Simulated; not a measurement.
## RbBH₄ in 8 trial structures

RbBH₄ was placed in 8 structures, taken from a database of computed structures, borrowed from other compounds or built from prototypes, and relaxed with PBEsol and then r2SCAN+rVV10, symmetry kept. Energies are static, from a final single point; gaps are the least over its mesh and special points. Computed values for non-magnetic cells; some structures come from databases, others from prototypes and may be hypothetical.

```csv
start,ends in,volume (Å³/atom),"energy, r2SCAN+rVV10 (meV/atom)","gap, r2SCAN+rVV10 (eV)",shaken (PBEsol)
database cell F-43m (6 atoms),F-43m,13.47,0,6.33,returns (6 atoms)
BPO4 type (No. 82),F-43m,15.65,22,6.24,returns (6 atoms)
CuTeO4 type (No. 65),Pmmm,10.07,672,metal,falls 589 meV
RbAlF4 type (No. 123),P4/mmm,9.03,551,0.69,falls 487 meV
AlSbO4 type (No. 65),Cmmm,11.42,737,metal,falls 655 meV
CaPbI4 type (No. 12),C2/m,10.16,655,metal,falls 593 meV
InPS4 type (No. 82),I-4m2,15.66,22,6.24,returns (6 atoms)
NaHoF4 type (No. 123),P4/mmm,11.64,1233,metal,falls 1095 meV
```
Energies count from the lowest cell; the last column tells what a randomly displaced small cell does when relaxed without symmetry, which tests only the distortions that fit it.

Of the symmetric cells the lowest is the one started from database cell F-43m (6 atoms), which ends in F-43m (No. 216), 22 meV an atom below the next (BPO4 type (No. 82)). With PBEsol some shaken cells land within 15 meV an atom of the lowest symmetric one. Other structures, not tried here, could lie lower.

The start from InPS4 type (No. 82) relaxes into the same structure as BPO4 type (No. 82). The falls are PBEsol's, in meV an atom on the shaken cell's own mesh; a cell that falls isn't a minimum, and its place in the table may change once it distorts.

The cells in order of energy (the first three):
- database cell F-43m (6 atoms): F-43m, 13.47 Å³ an atom. Rb has 12 H at 2.90 Å and 6 B at 3.43 Å; B has 4 H at 1.23 Å and 6 Rb at 3.43 Å; H has 1 B at 1.23 Å and 3 Rb at 2.90 Å.
- BPO4 type (No. 82): F-43m, 15.65 Å³ an atom. Around Rb lie 12 H at 2.95–2.96 Å and 4 B at 3.12 Å; around B lie 4 H at 1.23 Å and 4 Rb at 3.12 Å; around H lie 1 B at 1.23 Å and 3 Rb at 2.95–2.96 Å.
- RbAlF4 type (No. 123): P4/mmm, 9.03 Å³ an atom. Rb is surrounded by 16 H at 2.66–2.85 Å and 8 B at 3.33 Å; B is surrounded by 6 H at 1.21–1.73 Å and 8 Rb at 3.33 Å; H is surrounded by 1 B at 1.21 Å and 4 Rb at 2.66 Å; H is surrounded by 2 B at 1.73 Å and 4 Rb at 2.85 Å.

The lowest symmetric cell:
```yaml
crystal:
  lattice:
    - [0.00000, 3.43133, 3.43133]
    - [3.43133, 0.00000, 3.43133]
    - [3.43133, 3.43133, 0.00000]
  atoms:
    - { symbol: Rb, position: [0.00000, 0.00000, 0.00000] }
    - { symbol: B, position: [0.50000, 0.50000, 0.50000] }
    - { symbol: H, position: [0.60310, 0.60310, 0.60310] }
    - { symbol: H, position: [0.19071, 0.60310, 0.60310] }
    - { symbol: H, position: [0.60310, 0.60310, 0.19071] }
    - { symbol: H, position: [0.60310, 0.19071, 0.60310] }
```

Wall time of the runs with 6 atoms in the input: r2SCAN+rVV10 single point (8 runs), 7.4 to 21 s each; PBEsol relaxation (16 runs), 4.1 s to 2.8 min each; r2SCAN+rVV10 relaxation (8 runs), 16 to 79 s each. They ran on 2 threads of various Arm Neoverse and Intel Xeon processors. Launch command: `dft run input.yaml --threads 2 --pin off --max-ram 2211MiB --backend cpu --events-out ev --progress --plain --runs-dir out`. Each time covers all that its run computed. The hosts were shared with other jobs. The program was a development build.
